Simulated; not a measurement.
**Zr$_{2}$Zn$_{3}$Ga$_{3}$: energy from the work of forces and stress**

```
Zr Zn Ga
1.0
     3.99435    0.00000    0.00000
     0.00000    4.03266    0.00000
     0.00000    0.00000    8.16631
Zr Zn Ga
2 3 3
Direct
  0.00000 0.00000 0.75427
  0.00000 0.00000 0.24573
  0.50000 0.00000 0.50000
  0.00000 0.50000 0.00000
  0.00000 0.50000 0.50000
  0.50000 0.50000 0.74132
  0.50000 0.50000 0.25868
  0.50000 0.00000 0.00000
```

These are results of an electronic-structure code, DFT PBE, scalar-relativistic, plane waves, PAW, not measurements.

Cutoff 420 eV; k points 10×10×6 on the computed 8-atom cell (Γ-centred); Gaussian smearing, width 0.10 eV; no spin polarisation.

At the start the stress (GPa, compression positive, xx yy zz yz xz xy) is 2.61 2.64 2.43 0.00 0.00 0.00 and the forces (eV/Å) are Zr1 (0.00, 0.00, 0.02); Zr2 (0.00, 0.00, -0.02); Zn3 (0.00, 0.00, 0.00); Zn4 (0.00, 0.00, 0.00); Zn5 (0.00, 0.00, 0.00); Ga6 (0.00, 0.00, -0.01); Ga7 (0.00, 0.00, 0.01); Ga8 (0.00, 0.00, 0.00). Each variant moves atoms by u and then strains the cell by ε, so an atom ends at (r + u)(1 + ε); shears are tensor components, each standing twice in ε. The starting volume is 131.54 Å³.

Variant 1: strain (xx yy zz yz xz xy, %) 5.79 -0.83 0.41 0.00 0.00 0.00, moves (Å) Zr1 (0.000, 0.000, -0.092); Zr2 (0.000, 0.000, 0.092); Ga6 (0.000, 0.000, 0.076); Ga7 (0.000, 0.000, -0.076). There the stress is -7.46 0.71 -0.66 0.00 0.00 0.00 GPa and the forces (eV/Å) are Zr1 (0.00, 0.00, 0.91); Zr2 (0.00, 0.00, -0.91); Zn3 (0.00, 0.00, 0.00); Zn4 (0.00, 0.00, 0.00); Zn5 (0.00, 0.00, 0.00); Ga6 (0.00, 0.00, -0.32); Ga7 (0.00, 0.00, 0.32); Ga8 (0.00, 0.00, 0.00).

Variant 2: strain (xx yy zz yz xz xy, %) -9.87 -2.36 0.63 0.00 0.00 0.00, moves (Å) Zr1 (0.000, 0.000, -0.252); Zr2 (0.000, 0.000, 0.252); Ga6 (0.000, 0.000, -0.162); Ga7 (0.000, 0.000, 0.162). There the stress is 35.61 23.35 18.21 0.00 0.00 0.00 GPa and the forces (eV/Å) are Zr1 (0.00, 0.00, 3.89); Zr2 (0.00, 0.00, -3.89); Zn3 (0.00, 0.00, 0.00); Zn4 (0.00, 0.00, 0.00); Zn5 (0.00, 0.00, 0.00); Ga6 (0.00, 0.00, 1.05); Ga7 (0.00, 0.00, -1.05); Ga8 (0.00, 0.00, 0.00).

Variant 3: strain (xx yy zz yz xz xy, %) -7.79 -1.97 -1.60 0.00 0.00 0.00, moves (Å) Zr1 (0.000, 0.000, -0.031); Zr2 (0.000, 0.000, 0.031); Ga6 (0.000, 0.000, 0.116); Ga7 (0.000, 0.000, -0.116). There the stress is 27.61 17.51 15.96 0.00 0.00 0.00 GPa and the forces (eV/Å) are Zr1 (0.00, 0.00, 0.37); Zr2 (0.00, 0.00, -0.37); Zn3 (0.00, 0.00, 0.00); Zn4 (0.00, 0.00, 0.00); Zn5 (0.00, 0.00, 0.00); Ga6 (0.00, 0.00, -0.60); Ga7 (0.00, 0.00, 0.60); Ga8 (0.00, 0.00, 0.00).

Problem. Estimate each change of free energy from forces and stresses by the trapezoid rule along the path (r + tu)(1 + tε), t from 0 to 1, and compare with the computed change.

Solution. The derivative of the energy along the path is −F·u(1 + tε) for the atoms and −V σ(1 + tε)⁻¹ : ε for the cell, with F, σ and V taken at t (σ positive in compression; 1 eV/Å³ = 160.2 GPa). Averaging t = 0 and t = 1 gives, in meV per atom:
```tsv
variant	work on atoms	work on cell	sum	computed
1	14.0	15.4	29.4	32.2
2	145.4	213.2	358.6	323.7
3	10.2	149.4	159.7	150.2
```

The rule is exact for a quadratic energy surface and overshoots a term ct³ by c/2, so the difference between the last two columns measures the net anharmonic part along the path (terms of opposite sign can cancel, and the finite basis adds a little): 6 to 11 % here.

Cost: 4 runs of about 4.9 core-minutes in all, on Arm Neoverse V2 (shared hosts).